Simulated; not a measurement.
Bi: the effect of functional

Bi:

```
Bi
1.0
     3.17227    0.00000    0.00000
     0.00000    3.15588    0.00000
    -0.07881    0.00000    6.31234
Bi
2
Direct
  0.54425 0.00000 0.74958
  0.45575 0.00000 0.25042
```

This isn't the form of Bi at room conditions, which is rhombohedral.

The cell isn't the ideal one: volume scaled by 0.94.

Alike in all runs:

| Quantity | Value |
| --- | --- |
| Program | unnamed code |
| Task | single point |
| Potentials or basis | all-electron LAPW, scalar-relativistic |
| Cutoff | 199 eV (chosen from the basis error) |
| Basis error allowed | 0.001 eV/atom |
| k mesh | 8 × 8 × 4 |
| Occupations | fermi-dirac, width 0.05 eV |
| Spin | no spin polarisation |

**Question.** One run gave: pressure 3.3 GPa; largest force 0.02 eV/Å. Which functional did it use?
A. LDA
B. PBEsol
C. r2SCAN

**Answer.** B.

```tsv
functional	pressure (GPa)	largest force (eV/Å)
LDA	1.8	0.01
PBEsol	3.3	0.02
r2SCAN	5.2	0.02
```

Wall times with 2 atoms in the input: LDA single point, 21 s; PBEsol single point, 21 s; r2SCAN single point, 25 s. They ran on one thread of Intel Xeon Platinum 8488C (Sapphire Rapids). This isn't a like-for-like benchmark. The hosts were shared, so the times are rough. The program was a development build.
